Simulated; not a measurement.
The system is IrO2.

```xyz
12
Lattice="4.9034 0.0000 0.0000 0.0000 4.9034 0.0000 0.0000 0.0000 4.9034" Properties=species:S:1:pos:R:3 pbc="T T T"
Ir    0.0000    0.0000    0.0000
Ir    0.0000    2.4517    2.4517
Ir    2.4517    0.0000    2.4517
Ir    2.4517    2.4517    0.0000
O     1.7155    1.7155    1.7155
O     3.1879    4.1672    0.7362
O     0.7362    3.1879    4.1672
O     4.1672    0.7362    3.1879
O     3.1879    3.1879    3.1879
O     1.7155    0.7362    4.1672
O     4.1672    1.7155    0.7362
O     0.7362    4.1672    1.7155
```

Measurements of this composition are mostly on another form, of space group No. 136.

Program: an electronic-structure code. Alike in all runs: potentials or basis built-in PAW; no spin polarisation; cell as given; cutoff (eV) 420; smearing fermi-dirac 0.05 eV.

Task: Order these runs on this cell by their pressure, lowest first.
A. level PBEsol+U; U Ir d U = 8 eV; k mesh 5 × 5 × 5; hubbard projectors ortho-atomic (the default); double counting fll (the default)
B. level revPBE; k mesh 6 × 6 × 6; points for each segment of the path 10
C. level PBEsol+U; U Ir d U = 6 eV; k mesh 5 × 5 × 5; hubbard projectors ortho-atomic (the default); double counting fll (the default)
D. level LDA; k mesh 6 × 6 × 6; points for each segment of the path 10
E. level PBEsol+U; U Ir d U = 4 eV; k mesh 5 × 5 × 5; hubbard projectors ortho-atomic (the default); double counting fll (the default)

Result: D (-15.3 GPa), E (-5.8 GPa), C (-3.5 GPa), A (-0.4 GPa), B (7.0 GPa).

Caveats: the PAW data sets come from PBE, with cores solved anew for the run's functional, which leaves a small shift of forces and pressure; U without spin polarisation on a metal has little footing (some runs); so large a pressure means that the cell lies far from this level's equilibrium, or that cutoff or potentials fall short (some runs).

Runs at the PBE level aren't shown here.

Wall time of the runs with 12 atoms in the input: PBEsol+U single point (3 runs), 2.9 s each on 4 threads of Arm Neoverse V1; LDA band structure, 7.8 s on 4 threads of Intel Xeon Platinum 8259CL (Skylake/Cascade Lake); revPBE band structure, 9.8 s on 4 threads of AMD EPYC 7R43 (Zen 3). Launch command: `dft run input.yaml --threads 4 --pin off --max-ram 11264MiB --backend cpu --events-out ev --progress --plain --runs-dir out`. The times give a sense of scale, and aren't a controlled comparison. The hosts were shared with other jobs. The program was a development build.
